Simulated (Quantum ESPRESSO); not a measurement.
**BaO: band structure with LDA**

The system is BaO.

```
Ba O
1.0
     0.00000    2.75000    2.75000
     2.75000    0.00000    2.75000
     2.75000    2.75000    0.00000
Ba O
1 1
Direct
  0.00000 0.00000 0.00000
  0.50000 0.50000 0.50000
```

```yaml
Program: Quantum ESPRESSO 7.5
Task: band structure
Functional: LDA
Potentials_or_basis: GBRV 1.5 LDA
Cutoff: 612 eV
Density_cutoff: 4898 eV
k_mesh: 8 × 8 × 8
Occupations: fermi-dirac, width 0.05 eV
Spin: no spin polarisation
Form_of_the_LDA_correlation: PZ81
Mixing_beta: 0.5
Most_SCF_iterations: 120
SCF_threshold: 4e-10 Ry
```

```yaml
Pressure: -1.9 GPa
Band_gap_on_the_k_mesh: 1.82 eV, direct
Band_gap_along_the_path: 1.82 eV, direct
```

Levels at the corners of the path, in eV from the valence-band top:
```tsv
point	band 5	band 6	band 7	band 8	band 9	band 10	band 11	band 12
Γ	-10.15	-0.49	-0.49	-0.49	3.45	4.67	4.67	4.67
X	-10.80	-0.24	-0.24	0.00	1.82	6.09	8.35	9.11
W	-10.21	-1.47	-0.24	-0.24	4.43	4.43	7.00	9.36
K	-10.62	-1.03	-0.83	-0.16	3.26	6.33	7.15	8.23
Γ	-10.15	-0.49	-0.49	-0.49	3.45	4.67	4.67	4.67
L	-10.28	-2.15	-1.61	-1.61	4.89	7.26	7.26	7.28
U	-10.62	-1.03	-0.83	-0.16	3.26	6.33	7.15	8.23
W	-10.21	-1.47	-0.24	-0.24	4.43	4.43	7.00	9.36
L	-10.28	-2.15	-1.61	-1.61	4.89	7.26	7.26	7.28
K	-10.62	-1.03	-0.83	-0.16	3.26	6.33	7.15	8.23
U	-10.62	-1.03	-0.83	-0.16	3.26	6.33	7.15	8.23
X	-10.80	-0.24	-0.24	0.00	1.82	6.09	8.35	9.11
```

Run time: 12 s on 2 MPI ranks on AMD EPYC 9R45 96-Core Processor (Zen 5) (shared host), peak memory 0.36 GiB a rank.

Caveat: spin-orbit coupling is left out, which moves the levels of the heavy elements. Expect the measured gap to be larger: semilocal functionals such as LDA lack the derivative discontinuity.
